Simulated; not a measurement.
# MgS (Niningerite) (Fm-3m): settings compared

Aim: see how the results for MgS (Niningerite) move with the level of theory and the settings. Levels: BLYP+D4, r2SCAN+rVV10, RPBE+D4, PBEsol. Tasks: elastic constants, band structure, single point, ladder of functionals.

Program: an electronic-structure code. These are calculated values, not measurements. Logs are shortened: lines on timing, memory, paths and dates and some standing lists are left out, and cuts for length are marked.

### 1 The structure

The structure is cubic, space group Fm-3m (No. 225). The conventional cell has a = 5.203 Å, b = 5.203 Å, c = 5.203 Å, α = 90.00°, β = 90.00°, γ = 90.00°. Around S (site symmetry m-3m) lie 6 Mg at 2.60 Å. Around Mg (site symmetry m-3m) lie 6 S at 2.60 Å.

### 2 Elastic constants, BLYP+D4 (volume scaled by 1.04)

Contents of input.yaml:

```yaml
crystal:
  lattice:
    - [0.0, 2.6358861629, 2.6358861629]
    - [2.6358861629, 0.0, 2.6358861629]
    - [2.6358861629, 2.6358861629, 0.0]
  atoms:
    - { symbol: S, position: [0.5, 0.5, 0.5] }
    - { symbol: Mg, position: [0.0, 0.0, 0.0] }
hamiltonian:
  xc: blyp
  pseudopotentials: { kind: paw, source: dft }
  dispersion: d4
kpoints:
  mp_grid: { grid: [7, 7, 7] }
scf:
  occupations: { method: fixed }
output:
  forces: true
  stress: true
elastic:
  mode: relaxed_ion
  stencil: two_point
```

Potentials or basis: built-in PAW earlier set.

On the command line:

```sh
$ dft run input.yaml --threads 1 --pin off --max-ram 2560MiB --backend cpu --events-out ev --progress --plain --runs-dir out
```

The log of the run:

```text
Warning: RAYON_NUM_THREADS=1 ignored (pool sized by the plan → 1); use --threads N
Engine: dft, aarch64-unknown-linux-gnu
Pseudopotentials: kind: paw
Pseudopotential: S, paw, valence charge 6, recommended cutoff 510 eV (normal), S.paw
Pseudopotential: Mg, paw, valence charge 10, recommended cutoff 620 eV (normal), Mg.paw
Functional definition: BLYP
  parameter beta = 0.0042
  parameter a = 0.04918
  parameter b = 0.132
  parameter c = 0.2533
  parameter d = 0.349
  exchange = b88_x(beta = beta)
  correlation = lyp_c(a = a, b = b, c = c, d = d)
Crystal: 2 atoms, lattice volume = 36.628 Å³
Basis set: ecut = 620 eV, 1243 PW (Γ), exchange–correlation on 72×72×72 points (8 copies of the dense FFT grid, shifted against one another)
Bands: 12, of which v1, the nominal top of the filled ones, is band 8 counted from 1 (7 counted from 0)
Symmetry: 48 space group operations
Space group: Fm-3m (ITA 225), of the structure as read, at distance tolerance 3.3e-5 Å
k-points: 20 of 343
Non-local potential: S, projectors of the file, l = 0: 2, l = 1: 2, l = 2: 2
Non-local potential: Mg, projectors of the file, l = 0: 2, l = 1: 3, l = 2: 1, l = 3: 1
PAW form: soft (Blöchl's): semilocal exchange-correlation on the pseudo side does not see the compensation charge
PAW frozen core: S, regenerated for the run's functional, and the local potential with it (the file was generated under x = pbe(κ = 0.804, μ = 0.2195149727645171), c = pbe(β = 0.06672455060314922))
PAW frozen core: Mg, regenerated for the run's functional, and the local potential with it (the file was generated under x = pbe(κ = 0.804, μ = 0.2195149727645171), c = pbe(β = 0.06672455060314922))
PAW one-centre angular grid: S, 110 points (default); XC on 64 Gauss nodes
PAW one-centre angular grid: Mg, 194 points (default); XC on 64 Gauss nodes
Initial density: superposition of atomic densities (chi_scale 0.1, normalization cell, long waves kept (reshape's long-wave potential 0.00 eV rms))
Initial wavefunctions: pseudopotential atomic-orbital guess
Functional: x = b88, c = lyp
SCF iter   1: F=—  HF=-2837.637785 eV  |F-HF|=—  |Δ(HF+E_count)|=         —  Δρ=4.32e-2  dr2=4.97e-1  ethr=3.10e-3  ⟨swp⟩=5.1  Hψ=1355  notcnv=0  defer=21
preconditioner: auto → none  [insulator: Δε(μ)=3.129 eV  Ē_g=11.725 eV  n_scr=8 (ndim 8)  ℏωp=17.4 eV  f_vac=0.001  ε∞_Penn≈3.2]
SCF iter   2: F=—  HF=-2837.517269 eV  |F-HF|=—  |Δ(HF+E_count)|=   1.21e-1  Δρ=1.52e-2  dr2=4.45e-2  ethr=3.10e-3  ⟨swp⟩=3.4  Hψ=614  notcnv=0  defer=37
SCF iter   3: F=—  HF=-2837.528794 eV  |F-HF|=—  |Δ(HF+E_count)|=   1.15e-2  Δρ=5.13e-3  dr2=6.09e-3  ethr=2.78e-4  ⟨swp⟩=3.0  Hψ=430  notcnv=0  defer=36
SCF iter   4: F=—  HF=-2837.531856 eV  |F-HF|=—  |Δ(HF+E_count)|=   3.06e-3  Δρ=9.86e-4  dr2=2.06e-4  ethr=3.81e-5  ⟨swp⟩=2.1  Hψ=350  notcnv=0  defer=37
SCF iter   5: F=—  HF=-2837.531927 eV  |F-HF|=—  |Δ(HF+E_count)|=   7.20e-5  Δρ=1.14e-4  dr2=2.89e-6  ethr=1.29e-6  ⟨swp⟩=3.0  Hψ=444  notcnv=0  defer=36
SCF iter   6: F=—  HF=-2837.531936 eV  |F-HF|=—  |Δ(HF+E_count)|=   8.33e-6  Δρ=8.32e-6  dr2=2.01e-8  ethr=1.81e-8  ⟨swp⟩=2.0  Hψ=320  notcnv=0  defer=32
SCF iter   7: F=—  HF=-2837.531934 eV  |F-HF|=—  |Δ(HF+E_count)|=   1.36e-6  Δρ=7.42e-7  dr2=1.13e-10  ethr=1.25e-10  ⟨swp⟩=2.0  Hψ=380  notcnv=0
SCF iter   8: F=—  HF=-2837.531934 eV  |F-HF|=—  |Δ(HF+E_count)|=  5.70e-10  Δρ=5.21e-8  dr2=8.53e-13  ethr=7.08e-13 (applied; sched 1.00e-12)  ⟨swp⟩=3.1  Hψ=465  notcnv=0
SCF iter   9: F=-2837.531934 eV  HF=-2837.531934 eV  |F-HF|=0.00e0  |Δ(HF+E_count)|=  4.55e-13  Δρ=7.53e-9  dr2=1.01e-14  ethr=1.00e-12  ⟨swp⟩=8.0  Hψ=1375  notcnv=0
SCF 1 converged in 9 iterations: F = -2837.531934 eV  dr2 = 1.01e-14
Crystal: 2 atoms, lattice volume = 36.554 Å³
Symmetry: 16 space group operations
k-points: 40 of 343
Initial density: handed on by an earlier stage of this run
Initial wavefunctions: those handed on with the density
iter 1 solved again at ethr=2.40e-8 eV; its pass at ethr=3.10e-3 eV (dr2=3.83e-6 eV) is discarded
SCF iter   1: F=—  HF=-2837.533757 eV  |F-HF|=—  |Δ(HF+E_count)|=         —  Δρ=1.34e-4  dr2=7.82e-6  ethr=2.40e-8  ⟨swp⟩=3.0  Hψ=3103  notcnv=0  defer=79
[... 9 lines left out ...]
iter 1 solved again at ethr=8.37e-12 eV; its pass at ethr=3.10e-3 eV (dr2=1.34e-9 eV) is discarded
SCF iter   1: F=—  HF=-2837.530012 eV  |F-HF|=—  |Δ(HF+E_count)|=         —  Δρ=1.71e-6  dr2=1.21e-9  ethr=8.37e-12  ⟨swp⟩=3.0  Hψ=3087  notcnv=0  defer=41
preconditioner: auto → none  [insulator: Δε(μ)=2.939 eV  Ē_g=11.607 eV  n_scr=8 (ndim 8)  ℏωp=17.3 eV  f_vac=0.001  ε∞_Penn≈3.2]
SCF iter   2: F=—  HF=-2837.530010 eV  |F-HF|=—  |Δ(HF+E_count)|=   2.36e-6  Δρ=6.32e-7  dr2=1.42e-10  ethr=7.55e-12  ⟨swp⟩=2.0  Hψ=760  notcnv=0  defer=41
SCF iter   3: F=—  HF=-2837.530010 eV  |F-HF|=—  |Δ(HF+E_count)|=    0.00e0  Δρ=1.78e-7  dr2=1.04e-11  ethr=8.86e-13 (applied; sched 1.00e-12)  ⟨swp⟩=2.1  Hψ=635  notcnv=0  defer=41
SCF iter   4: F=—  HF=-2837.530010 eV  |F-HF|=—  |Δ(HF+E_count)|=  3.18e-12  Δρ=4.99e-8  dr2=3.54e-13  ethr=6.50e-14 (applied; sched 1.00e-12)  ⟨swp⟩=2.0  Hψ=632  notcnv=0  defer=41
[... 6 lines left out ...]
preconditioner: auto → none  [insulator: Δε(μ)=2.944 eV  Ē_g=11.618 eV  n_scr=8 (ndim 8)  ℏωp=17.4 eV  f_vac=0.001  ε∞_Penn≈3.2]
SCF iter   2: F=—  HF=-2837.531909 eV  |F-HF|=—  |Δ(HF+E_count)|=   2.44e-6  Δρ=3.05e-5  dr2=3.37e-7  ethr=6.40e-9  ⟨swp⟩=2.2  Hψ=981  notcnv=0  defer=119
SCF iter   3: F=—  HF=-2837.531909 eV  |F-HF|=—  |Δ(HF+E_count)|=   1.16e-7  Δρ=4.62e-6  dr2=3.96e-9  ethr=2.10e-9  ⟨swp⟩=2.0  Hψ=1022  notcnv=0  defer=120
SCF iter   4: F=—  HF=-2837.531909 eV  |F-HF|=—  |Δ(HF+E_count)|=   5.71e-9  Δρ=4.11e-7  dr2=7.84e-11  ethr=2.48e-11  ⟨swp⟩=2.0  Hψ=1018  notcnv=0  defer=120
SCF iter   5: F=—  HF=-2837.531909 eV  |F-HF|=—  |Δ(HF+E_count)|=  2.36e-11  Δρ=1.10e-7  dr2=3.13e-12  ethr=4.90e-13 (applied; sched 1.00e-12)  ⟨swp⟩=2.0  Hψ=1025  notcnv=0  defer=120
SCF iter   6: F=—  HF=-2837.531909 eV  |F-HF|=—  |Δ(HF+E_count)|=  4.09e-12  Δρ=3.48e-8  dr2=1.59e-13  ethr=1.96e-14 (applied; sched 1.00e-12)  ⟨swp⟩=2.0  Hψ=1024  notcnv=0  defer=120
SCF iter   7: F=-2837.531909 eV  HF=-2837.531909 eV  |F-HF|=4.55e-13  |Δ(HF+E_count)|=  4.55e-13  Δρ=8.69e-9  dr2=1.01e-14  ethr=1.00e-12  ⟨swp⟩=5.1  Hψ=2586  notcnv=0
SCF 4 converged in 7 iterations: F = -2837.531909 eV  dr2 = 1.01e-14
iter 1 solved again at ethr=1.00e-12 eV; its pass at ethr=3.10e-3 eV (dr2=1.97e-11 eV) is discarded
SCF iter   1: F=—  HF=-2837.531911 eV  |F-HF|=—  |Δ(HF+E_count)|=         —  Δρ=6.22e-7  dr2=2.11e-11  ethr=1.00e-12  ⟨swp⟩=2.9  Hψ=4880  notcnv=0  defer=66
preconditioner: auto → none  [insulator: Δε(μ)=2.943 eV  Ē_g=11.618 eV  n_scr=8 (ndim 8)  ℏωp=17.4 eV  f_vac=0.001  ε∞_Penn≈3.2]
SCF iter   2: F=—  HF=-2837.531909 eV  |F-HF|=—  |Δ(HF+E_count)|=   2.38e-6  Δρ=3.19e-7  dr2=8.98e-12  ethr=1.32e-13 (applied; sched 1.00e-12)  ⟨swp⟩=2.1  Hψ=1291  notcnv=0  defer=66
SCF iter   3: F=—  HF=-2837.531909 eV  |F-HF|=—  |Δ(HF+E_count)|=  3.37e-11  Δρ=1.32e-7  dr2=1.30e-12  ethr=5.61e-14 (applied; sched 1.00e-12)  ⟨swp⟩=2.0  Hψ=1024  notcnv=0  defer=66
SCF iter   4: F=-2837.531909 eV  HF=-2837.531909 eV  |F-HF|=4.55e-13  |Δ(HF+E_count)|=  7.28e-12  Δρ=2.60e-8  dr2=4.61e-14  ethr=1.00e-12  ⟨swp⟩=4.0  Hψ=3245  notcnv=0
SCF 5 converged in 4 iterations: F = -2837.531909 eV  dr2 = 4.61e-14
SCF converged after 9 iterations
Free energy (F): -2837.531934 eV
Harris-Foulkes:  -2837.531934 eV  (|F-HF|=0.00e0)
Internal energy: -2837.531934 eV  (E = F + TS)
E sigma→0 (E₀):  -2837.531934 eV
Fermi energy:    6.320161 eV
--- Per-component energies (eV) ---
  E_band       = -335.445104
  E_kinetic    = 297.580856
  E_local      = -1629.236385  (includes V_loc(G=0)·N_el)
  E_nonlocal   = -46.578222
  E_hartree    = 610.005927
  E_xc         = -131.021417
  E_vxc        = -153.998095  (∫ρ·V_xc dr)
  E_paw        = -907.056615  (= ΣΔE_a)
  E_vpaw       = -23.224882  (= ΣTr[D̂ρ^β])
  E_aug_tail   = -0.000233  (compensation charges beyond the density's cutoff)
  E_ewald      = -1030.183420
  E_disp       = -1.062564  (pairwise vdW)
  E_core_change = 0.020139  (= ΣΔE_core)
  E_smearing   = -0.000000  (= −TS)
  E_closure    = -0.000000  (closes the sum)
  Σ components = -2837.531934   (vs F -2837.531934, Δ=0.00e0)
--- Forces (eV/Å), atoms counted from 1 ---
  atom   1  S      0.00000000    -0.00000000     0.00000000
  atom   2  Mg    -0.00000000     0.00000000    -0.00000000
  max |Σ_I F_I| component: 7.21e-30 eV/Å
--- Stress (GPa, compression-positive) ---
       -4.092027      -0.000000      -0.000000
       -0.000000      -4.092027       0.000000
        0.000000       0.000000      -4.092027
  P = ⅓ Tr σ = -4.0920 GPa (-40.920 kbar)
--- Band table (eV; the first three rows and the last of 20) ---
  k-point 0: bands = ["-68.7371", "-35.6714", "-35.6714", "-35.6714", "-6.0764", "6.3202", "6.3202", "6.3202", "9.8853", "14.4454", "14.4454", "14.4454"]
  k-point 1: bands = ["-68.7370", "-35.6723", "-35.6715", "-35.6715", "-5.8957", "5.1033", "6.2059", "6.2059", "10.8420", "14.1135", "14.6690", "14.6690"]
  k-point 2: bands = ["-68.7369", "-35.6745", "-35.6718", "-35.6718", "-5.4313", "3.2417", "5.9758", "5.9758", "11.3286", "13.9590", "13.9590", "14.8930"]
  k-point 19: bands = ["-68.7367", "-35.6748", "-35.6746", "-35.6731", "-4.5636", "3.2161", "3.2468", "4.6129", "11.1646", "13.6943", "14.8887", "15.1846"]
--- Elastic constants: 2 strain directions × 2 members + reference (group order 48) ---
  dense FFT box of the reference and of every strained cell: 36×36×36
  strains applied: 11, 23; error gains: componentwise 1.00 (the most a stress slope's error grows in a printed constant), spectral 1.73 (1 for all six strains in a standard setting)
  pairwise dispersion correction: d4 (s6 = 1.0, s8 = 2.34076671, s9 = 1.0, a1 = 0.44488865, a2_bohr = 4.0933009), with the weights of each atom's references fixed at the reference crystal's, and the forces and stress that the weights' published response gives there kept as a pressure on the atom's counted neighbours (hamiltonian.dispersion)
  C = ∂σ_k/∂η_j (tension-positive GPa; Voigt order 11 22 33 23 13 12):
       116.405     35.383     35.383     -0.000     -0.000      0.000
        35.383    116.405     35.383      0.000     -0.000     -0.000
        35.383     35.383    116.405     -0.000      0.000      0.000
        -0.000      0.000      0.000     56.613     -0.000     -0.000
         0.000     -0.000      0.000     -0.000     56.613      0.000
         0.000     -0.000      0.000     -0.000     -0.000     56.613
  reference stress σ⁰ (GPa):      4.092      4.092      4.092     -0.000      0.000      0.000
  C* (energy form; C + prestress term) asymmetry max|C*_kj − C*_jk| = 7.105e-15 GPa — a small one proves nothing (zero by symmetry where the batch's group is 432, −43m or m−3m); a large one is finite-difference/SCF noise where every solve meets its electron count
  moduli (Voigt/Reuss/Hill, GPa): K = 62.39/62.39/62.39   G = 50.17/48.85/49.51   E = 117.46   ν = 0.186
  mechanically stable: yes (min eigenvalue of sym C = 56.61 GPa)
  strain η (Voigt 11):  stress-route row diagonal C_11 = 116.41 GPa, energy-path curvature d²(F+E_count+ΔE)/dδ²/Ω₀ = 116.38 GPa
         δ    σ_11 (GPa)             F (eV)   n_scf  n_hpsi   n_pw
    -2.000e-3       3.8562       -2837.5337521       7    8923   1307   relax 0 steps, max|allowed force component| 4.93e-32 eV/Å
     2.000e-3       4.3218       -2837.5300101       5    7421   1308   relax 0 steps, max|allowed force component| 4.83e-30 eV/Å
  strain η (Voigt 23):  stress-route row diagonal C_44 = 56.61 GPa, energy-path curvature d²(F+E_count+ΔE)/dδ²/Ω₀ = 54.55 GPa
         δ    σ_23 (GPa)             F (eV)   n_scf  n_hpsi   n_pw
    -2.000e-3      -0.1132       -2837.5319087       7   13653   1307   relax 0 steps, max|allowed force component| 9.86e-31 eV/Å
     2.000e-3       0.1132       -2837.5319087       4   11536   1307   relax 0 steps, max|allowed force component| 6.71e-30 eV/Å
```

Run time: 12 s. Hardware: 1 thread of Arm Neoverse V1, shared host; peak memory 0.35 GiB.

What came out:

| Item | Value |
| --- | --- |
| Free energy | -2837.5319 eV |
| Pressure | -4.1 GPa |
| Band gap on the k mesh | 2.95 eV, indirect (least direct gap 3.57 eV) |

Caveat: the cell is more than 3 GPa from zero pressure, which shifts response properties; this version of the program is known to err on some quantities of such runs, which are left out of the summary and shouldn't be taken from the log; odd divisions of the mesh miss points on the zone boundary, where band edges often lie, so the gap on the mesh can be too wide; the PAW data sets come from PBE, with cores solved anew for the run's functional, which leaves a small shift of forces and pressure. A k mesh can miss the band edges.

(Continued in part 2 of 2.)
